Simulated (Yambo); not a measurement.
Here is a Yambo 5.3.0 calculation.

File optics1.in:

```
optics
chi
Chimod= "HARTREE"
% BndsRnXd
 1 | 34 |
%
NGsBlkXd= 3 Ry
% LongDrXd
 1 | 0 | 0 |
%
% QpntsRXd
 1 | 1 |
%
% EnRngeXd
 0 | 20 | eV
%
% DmRngeXd
 0.1 | 0.1 | eV
%
ETStpsXd= 200
```

scf.in

```
&CONTROL
  calculation = 'scf'
  prefix = 'pwscf'
  outdir = './tmp'
  pseudo_dir = './pseudo'
/
&SYSTEM
  ibrav = 0
  nat = 2
  ntyp = 2
  ecutwfc = 80
  nbnd = 15
  occupations = 'smearing'
  smearing = 'fd'
  degauss = 0.00367493
  force_symmorphic = .true.
/
&ELECTRONS
  conv_thr = 4d-10
  electron_maxstep = 120
  mixing_beta = 0.5
/
ATOMIC_SPECIES
As    74.9216 As.upf
Al    26.9815 Al.upf
CELL_PARAMETERS angstrom
   0.0000000000    2.8304000000    2.8304000000
   2.8304000000    0.0000000000    2.8304000000
   2.8304000000    2.8304000000    0.0000000000
ATOMIC_POSITIONS crystal
As     0.7500000000    0.7500000000    0.7500000000
Al     0.0000000000    0.0000000000    0.0000000000
K_POINTS automatic
8 8 8 0 0 0
```

File nscf.in:

```
&CONTROL
  calculation = 'nscf'
  prefix = 'pwscf'
  outdir = './tmp'
  pseudo_dir = './pseudo'
/
&SYSTEM
  ibrav = 0
  nat = 2
  ntyp = 2
  ecutwfc = 80
  nbnd = 129
  occupations = 'fixed'
  force_symmorphic = .true.
/
&ELECTRONS
  conv_thr = 1d-08
  diago_full_acc = .true.
  diago_thr_init = 1d-06
/
ATOMIC_SPECIES
As    74.9216 As.upf
Al    26.9815 Al.upf
CELL_PARAMETERS angstrom
   0.0000000000    2.8304000000    2.8304000000
   2.8304000000    0.0000000000    2.8304000000
   2.8304000000    2.8304000000    0.0000000000
ATOMIC_POSITIONS crystal
As     0.7500000000    0.7500000000    0.7500000000
Al     0.0000000000    0.0000000000    0.0000000000
K_POINTS automatic
6 6 6 0 0 0
```

Potentials or basis: PseudoDojo 0.4.1 SR LDA standard.

Run with:

```bash
$ OMP_NUM_THREADS=1 pw.x -in scf.in > scf.out
$ OMP_NUM_THREADS=1 pw.x -in nscf.in > nscf.out
$ cd tmp/pwscf.save; p2y; mv SAVE ../..; cd ../..
$ OMP_NUM_THREADS=1 yambo
$ OMP_NUM_THREADS=1 yambo -F optics1.in -J optics1 -C optics1_out
```

(1) Predict the electronic dielectric constant along the field.

(2) Estimate the electronic dielectric constant along the field, independent particles.

(3) What does it give for the band gap on the k mesh, mean-field level?

Answers

(1) 10.90.

(2) 12.24.

(3) 1.35 eV, indirect (least direct gap 1.84 eV).

Caveat: spectra need much finer meshes, so this one isn't converged; these spectra lack excitons.

Timing: the Yambo run behind this (2 atoms in its input) took 5.5 s of wall time on one thread of Arm Neoverse V2. The host was shared with other jobs, which can slow a run. The ground-state run before it isn't counted.
